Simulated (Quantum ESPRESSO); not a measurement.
LaSb:

```
CELL_PARAMETERS angstrom
0.00000 3.24500 3.24500
3.24500 0.00000 3.24500
3.24500 3.24500 0.00000
ATOMIC_POSITIONS crystal
La 0.00000 0.00000 0.00000
Sb 0.50000 0.50000 0.50000
```

Base run:

| Quantity | Value |
| --- | --- |
| Program | Quantum ESPRESSO 7.5 |
| Functional | PBEsol |
| Potentials or basis | GBRV 1.5 PBEsol |
| Cutoff | 612 eV |
| Density cutoff | 4898 eV |
| k mesh | 7 × 7 × 7 |
| Occupations | fermi-dirac, width 0.05 eV |
| Spin | no spin polarisation |

Its results: band gap on the k mesh none (metal or under the smearing width); pressure -1.0 GPa.

The run is repeated on the same cell with these changes: functional from PBEsol to LDA; potentials or basis from GBRV 1.5 PBEsol to GBRV 1.5 LDA. What comes out?

Band gap on the k mesh none (metal or under the smearing width); pressure -2.4 GPa.

Caveats: some levels on the path didn't converge (some runs); spin-orbit coupling is left out, which moves the levels of the heavy elements (some runs).

Wall times with 2 atoms in the input: PBEsol single point, 21 s; LDA band structure, 38 s. They ran on 2 MPI ranks of Intel Xeon 6975P-C (Granite Rapids). This isn't a like-for-like benchmark. The hosts were shared with other jobs, which can slow a run.
